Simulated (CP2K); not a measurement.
V:

```
V
1.0
     2.62293    0.00000    0.00000
    -0.87431    2.47292    0.00000
    -0.87431   -1.23646    2.14161
V
1
Direct
  0.00000 0.00000 0.00000
```

Base run:

* Program: CP2K 2026.2
* Functional: PBE
* Potentials or basis: POTENTIAL_UZH V GTH-PBE-q13; DZVP-MOLOPT-PBE-GTH basis
* Density cutoff: 6123 eV
* k mesh: 9 × 9 × 9
* Occupations: fermi-dirac, width 0.05 eV
* Spin: collinear spin, ferromagnetic start
* Starting moments: [2.0] μB
* Fixed moment: 0 μB

Its results: pressure -5.1 GPa.

Problem. The run is repeated on the same cell with these changes: fixed moment from 0 μB to 1.34 μB. What comes out?

Solution. Pressure 38.1 GPa; site moments V +3.00 μB.

Caveats: the basis of atomic orbitals isn't converged, which shifts pressures, moduli and gaps; the moment is held away from its start (some runs); the pressure on the cell as given is tens of GPa (some runs).

Of two timed runs behind this (PBE single point), the shorter took 2.1 min of wall time and the longer 3.1 min, on one thread of Arm Neoverse V1. Launch command: `OMP_NUM_THREADS=1 cp2k.psmp -i v_scf.inp -o v_scf.out`. The hosts were shared with other jobs, which can slow a run.
